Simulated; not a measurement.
Computed properties of SrSn2As2 (R-3m)

All numbers come from a plane-wave code. Calculated for a static, non-magnetic cell.

A 5-atom cell of SrSn2As2 started from a crystallographic database, relaxed with r2SCAN. It is trigonal, R-3m (No. 166); conventional cell a = 4.243 Å, c = 26.924 Å, 27.98 Å³ an atom. Around Sr lie 6 As at 3.15 Å; around Sn lie 3 As at 2.80 Å; around As lie 3 Sn at 2.80 Å and 3 Sr at 3.15 Å.

```
CELL_PARAMETERS angstrom
2.12127 1.22471 8.97452
-2.12127 1.22471 8.97452
0.00000 -2.44943 8.97452
ATOMIC_POSITIONS crystal
Sr 0.79194 0.79194 0.79194
Sn 0.00133 0.00133 0.00133
Sn 0.58255 0.58255 0.58255
As 0.38506 0.38506 0.38506
As 0.19882 0.19882 0.19882
```

Relaxed lattice by functional, symmetry kept:

| functional | k mesh | a (Å) | c (Å) | volume (Å³/atom) |
| --- | --- | --- | --- | --- |
| PBE | 6×6×6 | 4.276 | 27.183 | 28.70 |
| r2SCAN | 6×6×6 | 4.243 | 26.924 | 27.98 |
| PBEsol | 6×6×6 | 4.215 | 26.373 | 27.06 |
| LDA | 6×6×6 | 4.178 | 26.028 | 26.24 |

Gaps on the r2SCAN cell, each the least over its mesh and the special points:
```
  level  k mesh  gap (eV)      kind                        edges  least direct gap (eV)
    LDA   8×8×8      0.03  indirect  (-0.024, -0.009, 0.012) → T                   0.05
PBE+SOC   8×8×8      0.05  indirect  (-0.024, -0.009, 0.012) → T                   0.08
 r2SCAN   8×8×8      0.01    direct                            Γ                   0.01
  HSE06   4×4×4      0.02    direct                            Γ                   0.02
```
All runs use a smearing of 0.02 eV.
Wave cutoffs: 420 eV, 500 eV (r2SCAN).
Points off the special ones are mesh points or PBE's searched band edges, reused at the other levels. PBE's own run along the path (0.06 eV) came before the search for the edges and missed one, so it isn't listed.

HSE06 gives a direct gap of 0.02 eV at Γ. (With 0.02 eV of smearing so small a gap leaves both edges partly filled, and it could close between the points sampled.)

Direct and least gap lie within 0.04 eV at some levels, so the kind of gap isn't settled.

Only the levels marked +SOC include spin-orbit coupling.

Coordinates of k points refer to the reciprocal vectors of the primitive cell of the runs.

Cost: 9 timed runs behind this (inputs of 5 atoms) needed 8.5 to 64 s of wall time each (median 32 s), on 2 threads of AMD EPYC 7R13 (Zen 3), plus one NVIDIA H100 GPU for 2 of the runs. For example: LDA single point, 8.5 s on 2 threads; PBE band structure, 12 s on 2 threads; PBEsol relaxation, 32 s on 2 threads; LDA relaxation, 40 s on 2 threads; HSE06 single point, 46 s on one NVIDIA H100 GPU, with 2 threads; r2SCAN relaxation, 64 s on 2 threads. Launch command of the longest: `dft run input.yaml --threads 2 --pin off --max-ram 20275MiB --backend cpu --events-out ev --progress --plain --runs-dir out`. This isn't a like-for-like benchmark. The hosts were shared, and the program was a development build.
